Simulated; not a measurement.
Crystal: LaNiC2.

```
CELL_PARAMETERS angstrom
3.99680 0.00000 0.00000
0.00000 2.26940 3.05973
0.00000 -2.26940 3.05973
ATOMIC_POSITIONS crystal
La 0.00000 0.00054 0.00054
Ni 0.50000 0.61158 0.61158
C 0.50000 0.15180 0.45108
C 0.50000 0.45108 0.15180
```

The cell is a database's computed one.

Base run:

| Quantity | Value |
| --- | --- |
| Program | unnamed code |
| Functional | PBE |
| Potentials or basis | JTH PAW |
| Cutoff | 2400 eV (not typed: the program's choice for these potentials) |
| k mesh | 7 × 7 × 7 |
| Occupations | fermi-dirac, width 0.05 eV |
| Spin | collinear spin, ferromagnetic start |
| Starting moments | [0.0, 1.0, 0.0, 0.0] μB |

Its results: band gap on the k mesh none (metal or under the smearing width); pressure 2.1 GPa; net moment 0.00 μB per cell; largest force 0.115 eV/Å.

The run is repeated on the same cell with these changes: potentials or basis from JTH PAW to built-in PAW; cutoff from 2400 eV (not typed: the program's choice for these potentials) to 420 eV (not typed: the program's choice for these potentials). What comes out?

Band gap on the k mesh none (metal or under the smearing width); pressure 1.6 GPa; net moment 0.00 μB per cell; largest force 0.116 eV/Å.

Caveats: the starting moments weren't kept; spin-orbit coupling is left out, which moves the levels of the heavy elements (some runs).

Of two timed runs behind this (inputs of 4 atoms), the shorter took 24 s of wall time and the longer 3.3 min, on 2 threads of AMD EPYC 7B13 (Zen 3). For example: PBE band structure, 3.3 min. Launch command: `dft run input.yaml --threads 2 --pin off --max-ram 5120MiB --backend cpu --events-out ev --progress --plain --runs-dir out`. The hosts were shared, and the program was a development build.
